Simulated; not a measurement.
Random displacements in ZnCl2

Method: DFT PBE+D3(BJ), scalar-relativistic, plane waves, PAW. Cutoff 420 eV, Γ-centred 6×6×2 k-points, Gaussian smearing of 0.05 eV. No spin polarisation. Energies are free energies at this smearing, counted from the undisturbed cell; pressure is positive in compression.

The starting cell (as given, not relaxed at this level, and it needn't be the usual structure):

```yaml
crystal:
  lattice:
    - [3.70000, 0.00000, 0.00000]
    - [0.00000, 3.70000, 0.00000]
    - [0.00000, 0.00000, 10.67000]
  atoms:
    - { symbol: Zn, position: [0.00000, 0.00000, 0.00000] }
    - { symbol: Zn, position: [0.50000, 0.50000, 0.50000] }
    - { symbol: Cl, position: [0.00000, 0.50000, 0.12500] }
    - { symbol: Cl, position: [0.00000, 0.50000, 0.62500] }
    - { symbol: Cl, position: [0.50000, 0.00000, 0.37500] }
    - { symbol: Cl, position: [0.50000, 0.00000, 0.87500] }
```

The atoms are displaced (Å, in the unstrained cell):

| atom | ux | uy | uz |
| --- | --- | --- | --- |
| Zn1 | 0.076 | -0.159 | 0.207 |
| Zn2 | 0.058 | 0.120 | 0.013 |
| Cl3 | -0.080 | -0.150 | 0.002 |
| Cl4 | -0.078 | 0.094 | -0.069 |
| Cl5 | 0.136 | 0.039 | -0.141 |
| Cl6 | -0.112 | 0.057 | -0.012 |

Strain (Voigt, engineering shear): (-0.0313, 0.0050, 0.0343, -0.0258, 0.1209, -0.0210).

Question: What are the energy change, the stress and the forces?

Answer: ΔE = 93.4 meV/atom; stress (xx, yy, zz, yz, xz, xy; compression positive) (2.85, 0.34, 0.74, 0.67, -3.13, 0.17) GPa; gap on the mesh 3.34 eV.
| atom | Fx (eV/Å) | Fy | Fz |
| --- | --- | --- | --- |
| Zn1 | -0.66 | -0.31 | -0.96 |
| Zn2 | 0.27 | -0.04 | -1.38 |
| Cl3 | -0.31 | 0.51 | 0.95 |
| Cl4 | -0.34 | -0.03 | 0.58 |
| Cl5 | 0.01 | 0.02 | 0.90 |
| Cl6 | 1.02 | -0.15 | -0.08 |

Cost: 1 run of about 0.45 core-minutes, on Arm Neoverse N1 (shared hosts).